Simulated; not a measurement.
## Perturbing CaMgAsO4F

Base: a structure deposited in the COD, ions relaxed with r2SCAN at fixed cell.

```xyz
16
Lattice="3.3440 -4.4720 0.0000 3.3440 4.4720 0.0000 -2.7699 0.0000 6.4772" Properties=species:S:1:pos:R:3 pbc="T T T"
Ca    1.2877    1.4977    4.8641
Ca    2.6727   -1.4977    1.6256
Mg    1.9802   -4.4720    3.2449
Mg    3.3651    4.4720    0.0063
As    1.2877   -1.5991    4.8642
As    2.6727    1.5991    1.6256
O     2.0016   -0.5574    5.9879
O     3.3866    0.5574    2.7493
O     1.5523    2.5502    2.4668
O     0.1673   -2.5502    5.7054
O     2.4081   -2.5502    4.0230
O     3.7930    2.5502    0.7845
O     0.5736   -0.5575    3.7405
O     1.9586    0.5575    0.5019
F     1.2877    3.7385    4.8642
F     2.6726   -3.7385    1.6256
```

Atom numbers follow the list; atoms alike are taken as one site, whose name carries the number of the first.

Computed with an electronic-structure code: DFT, r2SCAN, plane waves and PAW, scalar-relativistic, 500 eV cutoff, Γ-centred 4×4×4 k-points, Fermi–Dirac smearing 0.02 eV.

(1) Variant: z stretched by 1 %, ions relaxed. What happens to the gradients (10²¹ V/m²)?

## Answers

(1) 

```csv
site,atoms,V_zz base,η base,V_zz variant,η variant
Ca,"1, 2",4.81,0.25,4.94,0.24
Mg,"3, 4",-1.38,0.52,-1.22,0.55
As,"5, 6",1.38,0.88,1.44,0.79
O7,"7, 8, 13, 14",12.20,0.02,12.25,0.03
O9,"9, 10, 11, 12",12.39,0.04,12.44,0.05
F,"15, 16",-3.56,0.57,-3.65,0.63
```

The largest change of V_zz is on Mg, from -1.38 to -1.22. In per cent, |V_zz| changes by +3 on Ca, -12 on Mg, +4 on As, 0 on O, +3 on F (all sites that start above 0.5).

Of two timed runs behind this (inputs of 16 atoms), the shorter needed 75 s of wall time and the longer 1.7 min, on 4 threads of Arm Neoverse V1. Launch command: `dft run input.yaml --threads 4 --pin off --max-ram 8192MiB --backend cpu --events-out ev --progress --plain --runs-dir out`. The hosts were shared, so the times are rough. The program was a development build.
